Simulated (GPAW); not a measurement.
The system is Sc.

```xyz
2
Lattice="3.3090 0.0000 0.0000 -1.6545 2.8657 0.0000 0.0000 0.0000 5.2733" Properties=species:S:1:pos:R:3 pbc="T T T"
Sc    1.6545    0.9552    3.9550
Sc    0.0000    1.9105    1.3183
```

```yaml
Program: GPAW 26.7.0
Task: relaxation of cell and atoms
Functional: PBE
Dispersion: D3(BJ)
Potentials_or_basis: GPAW PAW data sets (gpaw-data 1.2.1)
Cutoff: 600 eV
Basis: pw
k_mesh: 7 × 7 × 4
Occupations: fermi-dirac, width 0.05 eV
Spin: no spin polarisation
```

At the start: pressure -3.4 GPa; volume 25.00 Å³/atom.

Question: Where does the relaxation end?

Answer: Over 8 steps the energy falls by 23.0 meV/atom and the volume is 23.39 Å³/atom (-6.5 %); space group P6_3/mmc (No. 194, to 0.05 Å).

The path:
| step | energy change (eV) | largest force (eV/Å) | pressure (GPa) | volume (Å³) |
| --- | --- | --- | --- | --- |
| 1 | 0.0000 | 0.0000 | -3.45 | 50.00 |
| 2 | -0.0130 | 0.0001 | -2.91 | 49.43 |
| 3 | -0.0447 | 0.0001 | 0.42 | 46.45 |
| 4 | -0.0450 | 0.0002 | 0.15 | 46.67 |
| 5 | -0.0453 | 0.0002 | -0.01 | 46.79 |
| 6 | -0.0458 | 0.0000 | -0.13 | 46.88 |
| 7 | -0.0459 | 0.0002 | -0.07 | 46.83 |
| 8 | -0.0460 | 0.0003 | -0.01 | 46.78 |

Final structure:
```
Sc
1.0
     3.26678    0.00000    0.00000
    -1.63339    2.82911    0.00000
     0.00000    0.00000    5.06141
Sc
2
Direct
  0.66667 0.33333 0.75000
  0.33333 0.66667 0.25000
```

Caveat: the real-space grid changes only in steps as the cell moves; pairwise dispersion overbinds metals, which lowers pressure and volume.

Run time: the PBE+D3(BJ) cell relaxation behind this (2 atoms in its input) took 99 s on one thread of Arm Neoverse V1. The host was shared, so the time is rough.
